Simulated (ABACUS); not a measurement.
MnSe under changes of volume

One of the cells (20.443 Å³/atom); the others are scaled copies at fixed shape and fractional positions:

```xyz
2
Lattice="-2.7343 0.0000 2.7343 0.0000 2.7343 2.7343 -2.7343 2.7343 0.0000" Properties=species:S:1:pos:R:3 pbc="T T T"
Se   -2.7343    2.7343    2.7343
Mn    0.0000    0.0000    0.0000
```

The cell is a database's computed one.

```yaml
Program: ABACUS 3.10.1
Functional: LDA
Potentials_or_basis: PseudoDojo NC SR 0.4.1 LDA standard
Cutoff: 1320 eV
Density_cutoff: 5279 eV
Basis: plane waves
k_mesh: 6 × 6 × 6
Occupations: fermi-dirac, width 0.05 eV
Spin: collinear spin, ferromagnetic start
Starting_moments: "[0.0, 4.0] μB"
```

| volume (Å³/atom) | energy over the lowest point (meV/atom) | pressure (GPa) | moment (μB per cell) |
| --- | --- | --- | --- |
| 19.216 | 0.00 | -7.6 | 4.44 |
| 19.625 | 21.11 | -8.8 | 4.45 |
| 20.034 | 45.20 | -9.8 | 4.47 |
| 20.443 | 71.34 | -10.5 | 4.51 |
| 20.851 | 98.65 | -10.9 | 4.56 |
| 21.260 | ? | ? | ? |
| 21.669 | 156.54 | -11.8 | 4.65 |

Question: What does the run at 21.260 Å³/atom give?

Answer: Energy over the lowest point 127.01 meV/atom; pressure -11.4 GPa; moment 4.61 μB per cell.

Worked out: A Birch-Murnaghan fit of order 3 (a polynomial in V^(-2/3)) to the other rows has no minimum within the range. It gives 127.33 meV/atom at 21.260 Å³/atom, against the run's 127.01, and -dE/dV = -11.3 GPa, against -11.4. A parabola through the other rows of the moment, of slope 0.126 μB per Å³/atom there, gives 4.60 μB, against the run's 4.61.

Energies are extrapolated to zero smearing.

Caveats: a cell with one magnetic atom can't hold antiferromagnetic order, which such compounds often take.

Time and hardware: 7 timed runs behind this (LDA equation of state; inputs of 2 atoms) needed 11 to 12 s of wall time each (median 11 s), on 4 MPI ranks of Intel Xeon Platinum 8559C (Emerald Rapids). Launch command: `OMP_NUM_THREADS=1 mpirun -np 4 abacus > log`. The hosts were shared, so the times are rough.
